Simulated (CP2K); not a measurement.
# Ni (Im-3m) in CP2K: single point with PBEsol

Aim: the single point of Ni with PBEsol.

Everything below comes from runs of CP2K 2026.2. Logs are shortened: lines on timing, memory, paths and dates and some standing lists are left out, and cuts for length are marked.

## Step 1: The structure

The structure is cubic, space group Im-3m (No. 229). Conventional cell: a = 2.767 Å, b = 2.767 Å, c = 2.767 Å, α = 90.00°, β = 90.00°, γ = 90.00°. Around Ni (site symmetry m-3m) lie 8 Ni at 2.40 Å.

This isn't the form of Ni at room conditions, which is fcc.

## Step 2: Single point, PBEsol, collinear spin, ferromagnetic start

ni_scf.inp

```
&GLOBAL
  PROJECT ni_scf
  RUN_TYPE ENERGY_FORCE
  PRINT_LEVEL LOW
&END GLOBAL
&FORCE_EVAL
  METHOD QS
  STRESS_TENSOR ANALYTICAL
  &DFT
    BASIS_SET_FILE_NAME BASIS_MOLOPT_UCL
    POTENTIAL_FILE_NAME GTH_POTENTIALS
    UKS T
    MULTIPLICITY 3
    &MGRID
      CUTOFF 600
      REL_CUTOFF 60
      NGRIDS 5
    &END MGRID
    &QS
      METHOD GPW
      EPS_DEFAULT 1.0E-10
    &END QS
    &KPOINTS
      SCHEME MONKHORST-PACK 13 13 13
      GAMMA_CENTERED T
      SYMMETRY T
      SYMMETRY_BACKEND SPGLIB
    &END KPOINTS
    &SCF
      SCF_GUESS ATOMIC
      EPS_SCF 1.0E-6
      MAX_SCF 150
      ADDED_MOS 11 13
      CHOLESKY OFF
      EPS_EIGVAL 1.0E-7
      &DIAGONALIZATION ON
        ALGORITHM STANDARD
      &END DIAGONALIZATION
      &MIXING ON
        METHOD PULAY_MIXING
        ALPHA 0.4
        BETA 1.5
        NBUFFER 6
      &END MIXING
      &SMEAR ON
        METHOD FERMI_DIRAC
        ELECTRONIC_TEMPERATURE [K] 580.226
      &END SMEAR
    &END SCF
    &XC
      &XC_FUNCTIONAL
        &PBE
          PARAMETRIZATION PBESOL
        &END PBE
      &END XC_FUNCTIONAL
    &END XC
    &PRINT
      &KPOINTS ON
      &END KPOINTS
      &MULLIKEN ON
      &END MULLIKEN
      &MO ON
        ENERGIES T
        OCCUPATION_NUMBERS T
        &EACH
          QS_SCF 0
        &END EACH
        ADD_LAST NUMERIC
      &END MO
      &LOWDIN ON
      &END LOWDIN
      &HIRSHFELD ON
        SHAPE_FUNCTION DENSITY
      &END HIRSHFELD
    &END PRINT
  &END DFT
  &SUBSYS
    &CELL
      A 2.3966654973 0.0000000000 0.0000000000
      B -0.7988884991 2.2595979005 0.0000000000
      C -0.7988884991 -1.1297989502 1.9568691841
      PERIODIC XYZ
    &END CELL
    &COORD
      SCALED
      Ni  0.0000000000 0.0000000000 0.0000000000
    &END COORD
    &KIND Ni
      BASIS_SET TZVP-MOLOPT-SR-GTH-q18
      POTENTIAL GTH-PBE-q18
      MAGNETIZATION 2.5
    &END KIND
    &PRINT
      &ATOMIC_COORDINATES ON
      &END ATOMIC_COORDINATES
      &CELL ON
      &END CELL
    &END PRINT
  &END SUBSYS
  &PRINT
    &FORCES ON
    &END FORCES
    &STRESS_TENSOR ON
    &END STRESS_TENSOR
  &END PRINT
&END FORCE_EVAL
```

Potentials or basis: GTH_POTENTIALS Ni GTH-PBE-q18; TZVP-MOLOPT-SR-GTH basis.

Started as:

```sh
$ OMP_NUM_THREADS=1 cp2k.psmp -i ni_scf.inp -o ni_scf.out
```

ni_scf.out:

```text

 CP2K| version string:                                       CP2K version 2026.2
 CP2K| Input file name                                                ni_scf.inp

 GLOBAL| Force Environment number                                              1
 GLOBAL| Basis set file name                                    BASIS_MOLOPT_UCL
 GLOBAL| Potential file name                                      GTH_POTENTIALS
 GLOBAL| MM Potential file name                                     MM_POTENTIAL
 GLOBAL| Coordinate file name                                      __STD_INPUT__
 GLOBAL| Method name                                                        CP2K
 GLOBAL| Project name                                                     ni_scf
 GLOBAL| Run type                                                   ENERGY_FORCE
 GLOBAL| FFT library                                                       FFTW3
[... 6 lines left out ...]
 GLOBAL| Total number of message passing processes                             1
 GLOBAL| Number of threads for this process                                    1
 GLOBAL| CPU model name           Intel(R) Xeon(R) Platinum 8259CL CPU @ 2.50GHz

 CELL| Volume [angstrom^3]:                                            10.597426
 CELL| Vector a [angstrom]:       2.397     0.000     0.000   |a| =     2.396665
 CELL| Vector b [angstrom]:      -0.799     2.260     0.000   |b| =     2.396665
 CELL| Vector c [angstrom]:      -0.799    -1.130     1.957   |c| =     2.396665
 CELL| Angle (b,c), alpha [degree]:                                   109.471221
 CELL| Angle (a,c), beta  [degree]:                                   109.471221
 CELL| Angle (a,b), gamma [degree]:                                   109.471221
 CELL| Numerically orthorhombic:                                              NO
 CELL| Periodicity                                                           XYZ

 CELL_REF| Volume [angstrom^3]:                                        10.597426
 CELL_REF| Vector a [angstrom     2.397     0.000     0.000   |a| =     2.396665
 CELL_REF| Vector b [angstrom    -0.799     2.260     0.000   |b| =     2.396665
 CELL_REF| Vector c [angstrom    -0.799    -1.130     1.957   |c| =     2.396665
 CELL_REF| Angle (b,c), alpha [degree]:                               109.471221
 CELL_REF| Angle (a,c), beta  [degree]:                               109.471221
 CELL_REF| Angle (a,b), gamma [degree]:                               109.471221
 CELL_REF| Numerically orthorhombic:                                          NO
 CELL_REF| Periodicity                                                       XYZ
[... 9 lines left out ...]
 TOTAL NUMBERS AND MAXIMUM NUMBERS

  Total number of            - Atomic kinds:                                   1
                             - Atoms:                                          1
                             - Shell sets:                                     1
                             - Shells:                                        11
                             - Primitive Cartesian functions:                  6
                             - Cartesian basis functions:                     41
                             - Spherical basis functions:                     35

  Maximum angular momentum of- Orbital basis functions:                        3
                             - Local part of the GTH pseudopotential:          2
                             - Non-local part of the GTH pseudopotential:      3

 MODULE QUICKSTEP: ATOMIC COORDINATES IN ANGSTROM

   Atom Kind Element         X             Y             Z       Z(eff)     Mass
      1    1 Ni   28      0.000000      0.000000      0.000000  18.0000  58.6934

 SCF PARAMETERS         Density guess:                                    ATOMIC
                        --------------------------------------------------------
                        max_scf:                                             150
                        max_scf_history:                                       0
                        max_diis:                                              4
[... 5 lines left out ...]
                        --------------------------------------------------------
                        level_shift [a.u.]:                             0.000000
                        added MOs                                        11   13
                        --------------------------------------------------------
                        Mixing method:                              PULAY_MIXING
                                                charge density mixing in g-space
                        --------------------------------------------------------
                        Smear method:                                FERMI_DIRAC
                        Electronic temperature [K]:                        580.2
                        Electronic temperature [a.u.]:                  1.84E-03
                        Accuracy threshold:                             1.00E-10
                        --------------------------------------------------------
                        No outer SCF

 *******************************************************************************
                                    Kpoints
 *******************************************************************************
[... 49 lines left out ...]
 BRILLOUIN|    40           0.00273       -0.38462       -0.38462        0.38462
 [... further k-points ...]
 *******************************************************************************

 Extrapolation method: initial_guess

 Spin 1

 Number of electrons:                                                         10
 Number of occupied orbitals:                                                 10
 Number of molecular orbitals:                                                21

 Spin 2

 Number of electrons:                                                          8
 Number of occupied orbitals:                                                  8
 Number of molecular orbitals:                                                21

 Number of orbital functions:                                                 35
 Number of independent orbital functions:                                     35

 SCF WAVEFUNCTION OPTIMIZATION

  Step     Update method      Time    Convergence         Total energy    Change
  ------------------------------------------------------------------------------
     1 NoMix/Diag. 0.40E+00   28.7     0.70941184      -169.7703893191 -1.70E+02
     2 Pulay/Diag. 0.40E+00   23.1     0.04764298      -171.5841763092 -1.81E+00
     3 Pulay/Diag. 0.40E+00   23.0     0.04516791      -168.8610794854  2.72E+00
     4 Pulay/Diag. 0.40E+00   22.6     0.01193907      -168.8231714640  3.79E-02
     5 Pulay/Diag. 0.40E+00   22.4     0.00808236      -168.9047432962 -8.16E-02
     6 Pulay/Diag. 0.40E+00   22.4     0.00229639      -169.0002229152 -9.55E-02
     7 Pulay/Diag. 0.40E+00   22.7     0.00121971      -169.0689697910 -6.87E-02
     8 Pulay/Diag. 0.40E+00   22.6     0.00045266      -169.0915335836 -2.26E-02
     9 Pulay/Diag. 0.40E+00   22.6     0.00005383      -169.0961878677 -4.65E-03
    10 Pulay/Diag. 0.40E+00   22.7     0.00001297      -169.0963569346 -1.69E-04
    11 Pulay/Diag. 0.40E+00   22.6     0.00000160      -169.0967828493 -4.26E-04
    12 Pulay/Diag. 0.40E+00   23.1     0.00000056      -169.0966928569  9.00E-05

  *** SCF run converged in    12 steps ***

  Electronic density on regular grids:        -17.9999999732        0.0000000268
  Core density on regular grids:               17.9999999997       -0.0000000003
  Total charge density on r-space grids:        0.0000000264
  Total charge density g-space grids:           0.0000000264

  Overlap energy of the core charge distribution:               0.00000000000000
  Self energy of the core charge distribution:               -261.13917867067585
  Core Hamiltonian energy:                                     72.93668818352438
  Hartree energy:                                              35.81821566224460
  Exchange-correlation energy:                                -16.71188494223501
  Electronic entropic energy:                                  -0.00053308823016
  Fermi energy:                                                 0.48016852861708

  Total energy:                                              -169.09669285693323
  Total energy (extrapolated to T->0):                       -169.09642631281815

 MO| ALPHA EIGENVALUES AND OCCUPATION NUMBERS FOR K POINT 1
 MO|
 MO|  Index      Eigenvalue [a.u.]        Eigenvalue [eV]             Occupation
 MO|      1              -3.413013             -92.872800               1.000000
 MO|      2              -1.823849             -49.629460               1.000000
 MO|      3              -1.823849             -49.629456               1.000000
 MO|      4              -1.823071             -49.608287               1.000000
 MO|      5               0.321250               8.741662               1.000000
 MO|      6               0.321250               8.741663               1.000000
[... 364 lines left out ...]
 MO|     20               2.527236              68.769596               0.000000
 MO|     21               2.640290              71.845953               0.000000
 MO| Sum:                                                               6.000330
 MO| E(Fermi):            0.480169 a.u.         13.066050 eV

 [... the levels of further k-points ...]

  Integrated spin density:                                          0.6218192630
  Integrated absolute spin density:                                 0.6881629448

 !-----------------------------------------------------------------------------!
                     Mulliken Population Analysis

 #  Atom  Element  Kind  Atomic population (alpha,beta) Net charge  Spin moment
       1     Ni       1         9.310910     8.689090     0.000000     0.621819
 # Total charge and spin        9.310910     8.689090     0.000000     0.621819

 !-----------------------------------------------------------------------------!

 !-----------------------------------------------------------------------------!
                           Hirshfeld Charges

  #Atom  Element  Kind  Ref Charge     Population       Spin moment  Net charge
      1       Ni     1      18.000    9.311   8.689            0.622     -0.000

  Total Charge                                                           -0.000
 !-----------------------------------------------------------------------------!

 LOWDIN POPULATION ANALYSIS

 #  Atom  Element  Kind  Atomic population (alpha,beta) Net charge  Spin moment
       1     Ni       1         9.310910     8.689090     0.000000     0.621819
 # Total charge and spin        9.310910     8.689090     0.000000     0.621819

 ENERGY| Total FORCE_EVAL ( QS ) energy [hartree]           -169.096659841052087

 FORCES| Atomic forces [hartree/bohr]
 FORCES|   Atom     x               y               z               |f|
 FORCES|      1  9.53180717E-16 -4.20855833E-14 -8.37831575E-15   4.29220346E-14
 FORCES| Sum     9.53180717E-16 -4.20855833E-14 -8.37831575E-15
 FORCES| Total atomic force                                       4.29220346E-14

 STRESS| Analytical stress tensor [bar]
 STRESS|                        x                   y                   z
 STRESS|      x       -2.04163305574E+04   6.13982962600E+01   1.06789216135E+02
 STRESS|      y        6.13982962600E+01  -2.03718579820E+04   1.51418511311E+02
 STRESS|      z        1.06789216135E+02   1.51418511311E+02  -2.01977583534E+04
 STRESS| 1/3 Trace                                            -2.03286489643E+04
 STRESS| Determinant                                          -8.39984456516E+12

 STRESS| Eigenvectors and eigenvalues of the analytical stress tensor [bar]
 STRESS|                        1                   2                   3
 STRESS| Eigenvalues  -2.04599444636E+04  -2.04592563761E+04  -2.00667460530E+04
 STRESS|      x           0.786795897847      0.520100693038      0.332336402208
 STRESS|      y           0.338625223162     -0.813920592195      0.472087097727
 STRESS|      z          -0.516028267995      0.258898703555      0.816508596359
```

Wall time 5.3 min (1 thread of Intel Xeon Platinum 8259CL at 2.50GHz (Skylake/Cascade Lake), shared host); peak memory 0.39 GiB.

Results:

```
Free energy     : -4601.3541 eV
Pressure        : -2.0 GPa
Net moment      : 0.62 μB per cell
Absolute moment : 0.69 μB per cell
Site moments    : Ni +0.62 μB
```

Caveat: the potentials were made for another functional, which shifts forces and pressure; the basis of atomic orbitals isn't converged, which shifts pressures, moduli and gaps.

## Step 3: For comparison

An earlier run on the cell as given: functional PBEsol; potentials or basis GTH_POTENTIALS Ni GTH-PBE-q18; TZVP-MOLOPT-SR-GTH basis; density cutoff 8163 eV; k mesh 13 × 13 × 13; occupations fermi-dirac, width 0.05 eV; collinear spin, ferromagnetic start; starting moments [1.0] μB.

- Pressure: -2.0 GPa
- Net moment: 0.62 μB per cell
- Absolute moment: 0.69 μB per cell
- Site moments: Ni +0.62 μB
